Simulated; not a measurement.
MnAu (P4/mmm); free moments from the typed start.

```
Mn Au
1.0
     3.18872    0.00000    0.00000
     0.00000    3.18872    0.00000
     0.00000    0.00000    3.30986
Mn Au
1 1
Cartesian
  1.5944 1.5944 1.6549
  0.0000 0.0000 0.0000
```

The reference geometry is a structure from the Materials Project; nothing is relaxed.

Settings: PBE, 10×10×10 k mesh, Fermi–Dirac smearing of 0.03 eV. PAW means the program on its default frozen-core files. Site moments are integrated in spheres about the atoms. Start moments (μB): Mn1 4.

The self-consistent cycle went as follows.

```
iteration  Harris–Foulkes energy less the last (meV)  density residual (eV)  M (μB)  ∫|m| (μB)
        1                                 -20034.647                2.8e+02  0.4403     0.4840
        2                                  -3598.855                2.1e+01  3.5403     3.6095
        3                                   -177.791                2.7e+00  4.0180     4.1203
        4                                    110.951                4.7e-01  4.0996     4.2054
        5                                     70.535                2.5e-02  4.1207     4.2323
        6                                     34.247                1.4e-02  4.1432     4.2606
        7                                     19.453                2.2e-03  4.1501     4.2724
        8                                    -27.728                1.8e-01  4.1877     4.3210
        9                                      6.957                3.1e-04  4.1709     4.3009
       10                                      0.109                1.1e-04  4.1940     4.3368
       11                                      0.010                1.7e-05  4.1935     4.3360
       12                                      0.000                2.4e-06  4.1942     4.3370
       13                                      0.000                1.4e-07  4.1943     4.3372
       14                                      0.000                5.1e-09  4.1943     4.3372
```

Site moments (μB): Mn1 4.00, Au2 0.10. Cell moment 4.19 μB.

The runs typed with the search for lower states off end where their start leads. Spin–orbit coupling is left out although heavy atoms are present. None of this fixes the real material's magnetic order: only patterns that fit the cell were computed, at zero temperature, with a functional that can overstate moments.

The run behind this (2 atoms in its input) took 8.4 s (wall time) on one thread of Intel Xeon 6975P-C (Granite Rapids), with a peak memory of 0.46 GiB. The command was `dft run input.yaml --threads 1 --pin off --max-ram 3072MiB --backend cpu --events-out ev --progress --plain --runs-dir out`. The host was shared with other jobs. The program was a development build.
